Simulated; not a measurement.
Molecular dynamics on a 2×2×1 supercell (32 atoms) of YO2H (P2_1/m), relaxed with r2SCAN. Forces come from PBEsol in a PAW code: Langevin thermostat and barostat (NPT), 1300 K, steps of 1 fs. Spin polarisation is off, nuclei are classical, and the run is far too short for thermal averages.

```yaml
crystal:
  lattice:
    - [8.6063508313, 0.0, 0.0047168873]
    - [0.0, 7.2764286341, 0.0]
    - [-1.9399897112, 0.0, 5.6395610877]
  atoms:
    - { symbol: "Y", position: [0.1659196619, 0.375, 0.6888340975] }
    - { symbol: "Y", position: [0.3340803381, 0.125, 0.3111659025] }
    - { symbol: H, position: [0.0100199395, 0.125, 0.9222699415] }
    - { symbol: H, position: [0.4899800605, 0.375, 0.0777300585] }
    - { symbol: O, position: [0.1169739748, 0.125, 0.4492219721] }
    - { symbol: O, position: [0.3830260252, 0.375, 0.5507780279] }
    - { symbol: O, position: [0.1248505668, 0.125, 0.9381560221] }
    - { symbol: O, position: [0.3751494332, 0.375, 0.0618439779] }
    - { symbol: "Y", position: [0.1659196619, 0.875, 0.6888340975] }
    - { symbol: "Y", position: [0.3340803381, 0.625, 0.3111659025] }
    - { symbol: H, position: [0.0100199395, 0.625, 0.9222699415] }
    - { symbol: H, position: [0.4899800605, 0.875, 0.0777300585] }
    - { symbol: O, position: [0.1169739748, 0.625, 0.4492219721] }
    - { symbol: O, position: [0.3830260252, 0.875, 0.5507780279] }
    - { symbol: O, position: [0.1248505668, 0.625, 0.9381560221] }
    - { symbol: O, position: [0.3751494332, 0.875, 0.0618439779] }
    - { symbol: "Y", position: [0.6659196619, 0.375, 0.6888340975] }
    - { symbol: "Y", position: [0.8340803381, 0.125, 0.3111659025] }
    - { symbol: H, position: [0.5100199395, 0.125, 0.9222699415] }
    - { symbol: H, position: [0.9899800605, 0.375, 0.0777300585] }
    - { symbol: O, position: [0.6169739748, 0.125, 0.4492219721] }
    - { symbol: O, position: [0.8830260252, 0.375, 0.5507780279] }
    - { symbol: O, position: [0.6248505668, 0.125, 0.9381560221] }
    - { symbol: O, position: [0.8751494332, 0.375, 0.0618439779] }
    - { symbol: "Y", position: [0.6659196619, 0.875, 0.6888340975] }
    - { symbol: "Y", position: [0.8340803381, 0.625, 0.3111659025] }
    - { symbol: H, position: [0.5100199395, 0.625, 0.9222699415] }
    - { symbol: H, position: [0.9899800605, 0.875, 0.0777300585] }
    - { symbol: O, position: [0.6169739748, 0.625, 0.4492219721] }
    - { symbol: O, position: [0.8830260252, 0.875, 0.5507780279] }
    - { symbol: O, position: [0.6248505668, 0.625, 0.9381560221] }
    - { symbol: O, position: [0.8751494332, 0.875, 0.0618439779] }
kpoints:
  mp_grid: { grid: [2, 2, 2] }
hamiltonian:
  xc: pbesol
scf:
  occupations: { method: fermi_dirac, width: 0.112 }
md:
  ensemble: npt_langevin
  temperature: 1300
  timestep: 1.0
  n_steps: 30
  initial_velocities: maxwell_boltzmann
  seed: 2681
```

Run as `dft run input.yaml --threads 4 --pin off --max-ram 4608MiB --backend cpu --events-out ev --progress --plain --runs-dir out`. Wall time 5.2 min on 4 threads of Arm Neoverse N1, on a shared host, load about 0.9 per core; peak host memory 1.5 GiB.

```
step  t (fs)  T (K)  free energy F from step 0 (meV/atom)  kinetic energy (meV/atom)  pressure (GPa)  volume (Å³/atom)  largest force (eV/Å)
   0       0   1259                                   0.0                      162.8           -0.28             11.04                  0.70
   1       1   1221                                   4.1                      157.8           -0.86             11.04                  2.19
   2       2   1182                                  12.1                      152.8           -1.45             11.03                  2.86
   3       3   1195                                  16.7                      154.4           -1.95             11.03                  3.32
   4       4   1153                                  19.3                      149.0           -2.10             11.03                  3.14
   5       5   1132                                  20.5                      146.3           -1.54             11.02                  2.38
   6       6   1085                                  25.0                      140.2           -0.26             11.02                  2.44
   7       7   1021                                  35.1                      132.0            1.31             11.01                  3.68
   8       8    909                                  42.6                      117.5            2.27             11.01                  5.28
   9       9    857                                  44.3                      110.8            2.41             11.00                  3.03
  10      10    841                                  50.4                      108.6            1.99             11.00                  2.88
  11      11    770                                  61.9                       99.5            1.22             11.00                  3.53
  12      12    692                                  70.9                       89.5            0.52             11.00                  3.59
  13      13    669                                  74.4                       86.4            0.24             11.00                  3.23
  14      14    682                                  76.7                       88.2            0.65             10.99                  2.83
  15      15    628                                  81.5                       81.1            1.68             10.99                  2.87
  16      16    543                                  89.5                       70.2            2.90             10.99                  3.43
  17      17    506                                  94.6                       65.5            3.70             10.99                  5.54
  18      18    527                                  91.2                       68.1            3.63             11.00                  4.15
  19      19    572                                  91.4                       74.0            3.07             11.00                  3.94
  20      20    522                                  99.1                       67.4            2.34             11.01                  4.67
  21      21    459                                 104.0                       59.4            1.52             11.01                  4.68
  22      22    452                                 101.9                       58.4            0.94             11.02                  4.09
  23      23    518                                  98.0                       67.0            0.98             11.02                  2.99
  24      24    544                                  97.7                       70.3            1.52             11.03                  2.69
  25      25    476                                 101.0                       61.5            2.13             11.03                  3.29
  26      26    475                                 101.3                       61.4            2.48             11.04                  4.84
  27      27    523                                  95.7                       67.7            2.39             11.04                  4.49
  28      28    589                                  93.0                       76.1            2.10             11.04                  3.19
  29      29    525                                 100.7                       67.9            1.65             11.04                  4.16
  30      30    515                                 104.3                       66.6            1.05             11.05                  4.20
```

The temperature starts at 1259 K, is lowest at step 22 (452 K, 22 fs) and ends at 515 K. The thermostat hasn't had time to restore it. The atoms start on their lattice sites with kinetic energy alone, so much of it first passes into potential energy.

Positions (Å) and forces (eV/Å) at step 30:
```
cell (Å): 8.608 0.000 0.005; 0.000 7.278 0.000; -1.940 0.000 5.641
Y    0.057   2.830   3.915    -0.088  -0.758  -0.936
Y    2.226   0.929   1.788     0.473  -0.870   0.074
H   -1.514   1.065   5.448    -4.138   0.269   0.651
H    3.947   2.637   0.520    -0.477   0.570  -0.384
O    0.216   0.976   2.612    -0.505   0.009  -0.203
O    2.398   2.820   2.922    -0.561  -1.378   1.648
O   -0.632   1.026   5.241     3.276  -0.206  -0.510
O    3.019   2.889   0.279     1.316  -1.147  -0.115
Y   -0.043   6.328   3.848     1.616   0.579  -0.676
Y    2.334   4.460   1.643    -0.881   2.138   0.762
H   -1.999   4.738   5.140     1.733  -0.660  -0.055
H    3.705   6.518   0.208    -2.006  -0.677   0.032
O    0.201   4.540   2.438    -0.831  -0.144  -0.043
O    2.296   6.282   3.044    -0.004   0.225   0.446
O   -1.031   4.447   5.080    -0.867   0.869   0.645
O    2.693   6.271   0.240     3.614   0.613   0.682
Y    4.519   2.696   3.932    -1.118  -0.727   0.390
Y    6.567   1.015   1.775     0.270  -1.027   0.115
H    2.805   1.009   5.049     0.737  -0.536   0.111
H    8.349   3.046   0.916     2.000   0.649   0.403
O    4.459   0.808   2.516    -0.004   0.628  -0.118
O    6.463   2.754   3.148     1.184  -0.179  -0.492
O    3.722   0.669   5.252    -1.647   1.551   0.234
O    7.513   2.736   0.624    -2.608  -0.336  -1.730
Y    4.502   6.270   3.906    -0.960   0.934  -0.580
Y    6.494   4.577   1.699     0.370   0.030   0.328
H    2.468   4.531   4.670     2.280  -0.312   1.536
H    8.361   6.419   0.594     1.872  -0.282   0.468
O    4.572   4.438   2.706    -0.209   1.079  -1.111
O    6.631   6.468   3.072    -1.510  -0.829  -0.497
O    3.338   4.382   5.241    -0.656   0.614  -0.753
O    7.458   6.509   0.349    -1.670  -0.690  -0.323
```
